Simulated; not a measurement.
# ZrS: sound and stiffness along [100], [110] and [111]

Method: DFT PBE, scalar-relativistic, plane waves, PAW. Settings: 420 eV plane-wave cutoff, Γ-centred 14×14×14 mesh, Fermi-Dirac smearing of 0.15 eV. No spin polarisation.

The cell, relaxed at this level:
```cif
data_structure
_symmetry_space_group_name_H-M 'Fm-3m'
_symmetry_Int_Tables_number 225
_cell_length_a 5.2319
_cell_length_b 5.2319
_cell_length_c 5.2319
_cell_angle_alpha 90.000
_cell_angle_beta 90.000
_cell_angle_gamma 90.000
_cell_volume 143.22
loop_
_atom_site_label
_atom_site_type_symbol
_atom_site_symmetry_multiplicity
_atom_site_Wyckoff_symbol
_atom_site_fract_x
_atom_site_fract_y
_atom_site_fract_z
_atom_site_occupancy
Zr1 Zr 4 a 0.00000 0.00000 0.00000 1
S1 S 4 b 0.50000 0.00000 0.00000 1
```

In a metal, frequencies and elastic constants depend on the k mesh and the smearing, soft modes and shear constants most. A semilocal functional can close a gap that the real compound has.

With ions relaxed, on the cubic axes: C11 = 305.3, C12 = 45.4, C44 = 23.0 GPa. The density is 5.718 g/cm³.

Task: Is the crystal stable against strain, and how anisotropic is it?

Result: Born's conditions hold: C11 + 2C12 = 396.0, C11 − C12 = 260.0 and C44 = 23.0 GPa are all positive. B = (C11 + 2C12)/3 = 132.0 GPa. The two shear moduli are C44 and C′ = (C11 − C12)/2 = 130.0 GPa, so Zener's ratio is A = C44/C′ = 0.18: the shear C44 is the soft one, as in NaCl, KCl, the halide perovskites and the bcc metals V, Nb, Cr and Mo. The Cauchy pressure C12 − C44 is 22.4 GPa; it would vanish for pair forces between atoms on inversion centres at zero pressure, and a positive value is usual with metallic or many-body binding.

Task: Give the sound speeds along the three symmetry directions.

Result: The Christoffel equation gives ρv² for each branch:
```
direction branch                    ρv²    GPa v (m/s)
    [100]              L                    C11  305.3     7307
    [100]         T (×2) C44   23.0     2004
    [110]              L   (C11 + C12 + 2C44)/2  198.3     5889
    [110]   T, u ∥ [001]                    C44   23.0     2004
    [110]  T, u ∥ [1-10]          (C11 − C12)/2  130.0     4768
    [111]              L  (C11 + 2C12 + 4C44)/3  162.6     5333
    [111]         T (×2) (C11 − C12 + C44)/3   94.3     4061
```

Task: How does Young's modulus depend on direction?

Result: Inverting gives S11 = 3.406, S12 = -0.440, S44 = 43.554 TPa⁻¹. Along a unit vector (l, m, n), 1/E = S11 − 2(S11 − S12 − S44/2)(l²m² + m²n² + n²l²), where the last bracket is 0, 1/4 and 1/3 for [100], [110] and [111]: E = 294, 81 and 65 GPa. With A < 1 the cube edge is stiffest. For a film on (001), the biaxial modulus is C11 + C12 − 2C12²/C11 = 337 GPa and the normal strain is −2C12/C11 = -0.30 times the in-plane one.

The rocksalt lattice of ZrS strongly resists stretching along the cube axes but yields easily to shear between them. C11 and C′ both change the length of the straight Zr–S contacts, where S 3p and Zr 4d eg orbitals overlap head-on. To first order, C44 only bends the right angles between them, so its restoring force must come from weaker angular and second-neighbour terms. Band filling probably softens it further: ZrS has more valence electrons than ZrC, and the extra ones enter Zr t2g states, whose metal–metal overlap can gain energy under this shear, as is known for electron-rich carbides and nitrides.

The same contrast makes Young's modulus fall from 294 GPa along [100] to 65 GPa along [111], and gives the slow 2004 m/s transverse branches. The positive Cauchy pressure owes as much to the small C44 as to any large C12, so it is weak evidence for ductility. Born's conditions cover homogeneous strain only, leaving open phonon instabilities at finite wavevector and competition from other structures or Zr-deficient compositions.

Wall time of the runs: PBE phonon run, 28 s; PBE elastic-constant run (2 atoms), 59 s. They ran on one thread of Intel Xeon Platinum 8488C (Sapphire Rapids). Launch command: `dft run input.yaml --threads 1 --pin off --max-ram 3072MiB --backend cpu --events-out ev --progress --plain --runs-dir out`. Each time covers all that its run computed. The hosts were shared with other jobs. The program was a development build.
